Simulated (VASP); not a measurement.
# Ti3C2: single point with PBE

The system is Ti3C2, a slab with vacuum.

```xyz
10
Lattice="3.0835 0.0000 0.0000 -1.5418 2.6704 0.0000 0.0000 0.0000 29.4820" Properties=species:S:1:pos:R:3 pbc="T T T"
C     0.0000    1.7803    7.5000
C     0.0000    0.0000   12.3273
C     1.5418    0.8901   17.1547
C     0.0000    1.7803   21.9820
Ti    0.0000    0.0000    8.6389
Ti    0.0000    1.7803   11.1884
Ti    1.5418    0.8901   13.4662
Ti    0.0000    0.0000   16.0158
Ti    0.0000    1.7803   18.2935
Ti    1.5418    0.8901   20.8431
```

| Property | Result |
| --- | --- |
| Program | VASP 6.6.1 |
| Task | single point |
| Functional | PBE |
| Potentials or basis | VASP PAW PBE potentials, release 64 (C, Ti_sv) |
| Cutoff | 520 eV |
| k mesh | 12 × 12 × 1 |
| Occupations | gaussian, width 0.1 eV |
| Spin | no spin polarisation |
| Dipole correction | yes |
| Further INCAR settings | ALGO = Fast; EDIFF = 1e-06; NBANDS = 55 |

```json
{
 "Largest force": "3.115 eV/Å",
 "Band gap on the k mesh": "none (metal or under the smearing width)"
}
```

Forces on the atoms (eV/Å):
```
C    0.000  0.000  3.115
C    0.000  0.000 -0.104
C    0.000  0.000  0.104
C    0.000  0.000 -3.115
Ti   0.000  0.000 -3.052
Ti   0.000  0.000 -0.053
Ti   0.000  0.000  0.106
Ti   0.000  0.000 -0.106
Ti   0.000  0.000  0.053
Ti   0.000  0.000  3.052
```

Levels at points of the mesh, in eV from the Fermi level:
```
           k point  band 40  band 41  band 42  band 43  band 44  band 45  band 46  band 47  band 48  band 49
(0.00, 0.00, 0.00)    -0.36    -0.36    -0.36    -0.36     0.51     0.63     0.63     0.82     0.82     0.89
(0.50, 0.00, 0.00)    -0.81    -0.79    -0.39    -0.38    -0.13    -0.13     0.38     0.78     0.96     2.07
```

Wall time 19 min on 1 thread of Intel(R) Xeon(R) Platinum 8259CL CPU @ 2.50GHz (Skylake/Cascade Lake), on a shared host, peak memory 0.44 GiB.
